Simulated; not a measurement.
**Varying the input for Cd**

All trials start from this input:

```yaml
crystal:
  lattice:
    - [2.9788725081, 0.0, 0.0]
    - [-1.489436254, 2.5797792666, 0.0]
    - [0.0, 0.0, 5.61765]
  atoms:
    - { symbol: Cd, position: [0.3333333333, 0.6666666667, 0.25] }
    - { symbol: Cd, position: [0.6666666667, 0.3333333333, 0.75] }
basis:
  ecutwfc: 420
kpoints:
  mp_grid: { grid: [6, 6, 4] }
hamiltonian:
  xc: pbe
scf:
  occupations: { method: gaussian, width: 0.1 }
output:
  forces: true
  stress: true
  eigenvalues: true
```

Command:

```bash
dft run input.yaml --threads 1 --pin off --max-ram 1331MiB --backend cpu --events-out ev --progress --plain --runs-dir out
```

The run converges in 6 SCF iterations on 21 irreducible k-points: pressure 3.93 GPa, no gap.

Settings here are deliberately varied, not converged. Each trial's input is given as a difference from the reference's; energies are extrapolated to zero smearing where there is one, and pressure is positive in compression.

Trial 1:

```diff
 basis:
-  ecutwfc: 420
+  ecutwfc: 230
 kpoints:
-  mp_grid: { grid: [6, 6, 4] }
+  mp_grid: { kspacing: 0.91 }
```

The run converges in 7 SCF iterations on 6 irreducible k-points: energy 4.03 eV per atom above the reference, pressure 7.67 GPa (unreliable at so low a cutoff), no gap. It warns that the cutoff lies under the recommended one, 420 eV for these potentials.

Trial 2:

```diff
 crystal:
+  symmetry: { detect: true }
 basis:
-  ecutwfc: 420
+  ecutwfc: 440
 kpoints:
-  mp_grid: { grid: [6, 6, 4] }
+  mp_grid: { grid: [3, 3, 1] }
 scf:
-  occupations: { method: gaussian, width: 0.1 }
+  occupations: { method: fermi }
+  max_iter: 100
```

The program refuses the input:

```text
Error: YAML parse error: error: line 17 column 26: unknown occupation method `fermi` (expected fermi_dirac | gaussian | methfessel_paxton | cold | fixed | tetrahedron | tetrahedron_uncorrected | explicit)
```

Next try, with these keys changed back:

```diff
 scf:
-  occupations: { method: fermi }
+  occupations: { method: gaussian, width: 0.1 }
```

The run converges in 7 SCF iterations on 3 irreducible k-points: energy 852 meV per atom above the reference, pressure 15.19 GPa, no gap.

Trial 3:

```diff
 basis:
+  xc_grid: 4
 kpoints:
-  mp_grid: { grid: [6, 6, 4] }
+  mp_grid: { kspacing: 0.92 }
 hamiltonian:
-  xc: pbe
+  xc: revpbe0
+  dispersion: d4
 scf:
-  occupations: { method: gaussian, width: 0.1 }
+  occupations: { method: fermi_dirac, width: "3000 K" }
 output:
-  stress: true
+  stress: false
+magnetization:
+  spin_polarized: true
+  initial_magnetization: 0.0
```

The run converges in 23 SCF iterations on 6 irreducible k-points: no gap, cell moment 0.00 μB. It warns that the count of filled bands differs between k-points; that no starting moments were given; that the state wasn't tested for a lower one.

Trial 4:

```diff
 kpoints:
-  mp_grid: { grid: [6, 6, 4] }
+  mp_grid: { grid: [3, 2, 2], shift: [0.5, 0.5, 0] }
 hamiltonian:
+  hubbard: { sites: [{ species: Cd, l: d, u_eff: 2.2 }] }
 scf:
+  self_checks: high
```

The run converges in 7 SCF iterations on 6 irreducible k-points: pressure 2.48 GPa, largest force 0.039 eV/Å, no gap. It warns that the count of filled bands differs between k-points; that the mesh lowers the symmetry. Under a U the state reached may not be the lowest.

Trial 5:

```diff
 hamiltonian:
-  xc: pbe
+  xc: pbesol
+  dispersion: d4
 scf:
-  occupations: { method: gaussian, width: 0.1 }
+  occupations: { method: tetrahedron }
```

The run converges in 6 SCF iterations on 21 irreducible k-points: pressure -2.87 GPa, no gap. It warns that the printed bands weren't solved further after the SCF; that forces and stress under tetrahedra may miss the energy's slope.

Trial 6:

```diff
 kpoints:
-  mp_grid: { grid: [6, 6, 4] }
+  mp_grid: { kspacing: 1.3 }
```

The run converges in 6 SCF iterations on 2 irreducible k-points: energy 778 meV per atom above the reference, pressure 7.57 GPa, no gap.

Trial 7:

```diff
 basis:
-  ecutwfc: 420
+  ecutwfc: 430
 hamiltonian:
-  xc: pbe
+  xc: pw92
 scf:
-  occupations: { method: gaussian, width: 0.1 }
+  occupations: { method: fermi_dirac, width: "3000 K" }
+  eigensolver: { kind: davidson, full_accuracy: true }
+  max_iter: 67
```

The run converges in 6 SCF iterations on 21 irreducible k-points: pressure -3.55 GPa, no gap.

Trial 8:

```diff
 basis:
-  ecutwfc: 420
+  ecutwfc: "15 Ry"
+  xc_grid: 3
 kpoints:
-  mp_grid: { grid: [6, 6, 4] }
+  mp_grid: { grid: [3, 3, 1] }
 hamiltonian:
-  xc: pbe
+  xc: revpbe
 scf:
-  occupations: { method: gaussian, width: 0.1 }
+  occupations: { method: tetrahedron }
+  lower_state_search: standard
 output:
-  eigenvalues: true
+  eigenvalues: false
+md:
+  timestep: 0.5
+  n_steps: 6
+  ensemble: nve
+  temperature: 1200
+  initial_velocities: maxwell_boltzmann
+  seed: 63
```

The trajectory runs its 6 steps, with temperatures 1200, 1200, 1199, 1198, 1196, 1193, 1191 K; at its end: pressure 21.97 GPa (unreliable at so low a cutoff), largest force 0.127 eV/Å (unreliable too). It warns that the cutoff lies under the recommended one, 420 eV for these potentials; that forces under tetrahedra are unreliable; that the SCF threshold is loose for the stress; that forces and stress under tetrahedra may miss the energy's slope. Forces of revPBE on these PAW sets can be off by 10 %.

Trial 9:

```diff
 scf:
-  occupations: { method: gaussian, width: 0.1 }
+  occupations: { method: fixed }
+  max_iter: 81
```

The run converges in 6 SCF iterations on 21 irreducible k-points: energy 210 meV per atom above the reference, pressure 4.80 GPa, no gap. It warns that bands overlap at the filling; that the bands looked metallic on the way.

Trial 10:

```diff
 basis:
-  ecutwfc: 420
+  ecutwfc: "25 Ry"
 kpoints:
-  mp_grid: { grid: [6, 6, 4] }
+  mp_grid: { grid: [3, 3, 2] }
 hamiltonian:
+  hubbard: { sites: [{ species: Cd, l: d, u: 4.5, j: 0.85 }] }
```

The run converges in 7 SCF iterations on 6 irreducible k-points: pressure 7.33 GPa, no gap. It warns that the cutoff lies under the recommended one, 420 eV for these potentials; that the count of filled bands differs between k-points.

Trial 11:

```diff
 hamiltonian:
-  xc: pbe
+  xc: rpbe
 output:
+  dos: { projected: true }
```

The run converges in 6 SCF iterations on 21 irreducible k-points: pressure 6.62 GPa, no gap.

Trial 12 (atoms moved):

```diff
 crystal:
   atoms:
-    - { symbol: Cd, position: [0.3333333333, 0.6666666667, 0.25] }
-    - { symbol: Cd, position: [0.6666666667, 0.3333333333, 0.75] }
+    - { symbol: Cd, position: [0.3430090316, 0.6694380498, 0.2468206528] }
+    - { symbol: Cd, position: [0.6570754118, 0.3254012436, 0.7534192097] }
 basis:
-  ecutwfc: 420
+  ecutwfc: "13 Ha"
 kpoints:
-  mp_grid: { grid: [6, 6, 4] }
+  mp_grid: { grid: [3, 3, 1] }
 scf:
-  occupations: { method: gaussian, width: 0.1 }
+  occupations: { method: tetrahedron_uncorrected }
+  max_iter: 60
+accuracy: low
```

The run converges in 7 SCF iterations on 5 irreducible k-points: energy 992 meV per atom above the reference, pressure 14.11 GPa, largest force 0.071 eV/Å, no gap. It warns that the printed bands weren't solved further after the SCF; that the cutoff lies under the recommended one, 420 eV for these potentials.

Run times: 13 of the runs behind this (inputs of 2 atoms) took 0.65 to 13 s of wall time each (median 1.9 s), on one thread (processor not recorded). Of these: PBE single point (6 runs), 0.65 to 2.4 s each; PBE+U single point (2 runs), 1.4 to 1.9 s each; PBEsol+D4 single point, 2.2 s; RPBE single point, 2.5 s; revPBE dynamics run, 3.7 s; revPBE0+D4 single point, 13 s. Each time covers all that its run computed. The program was a development build.
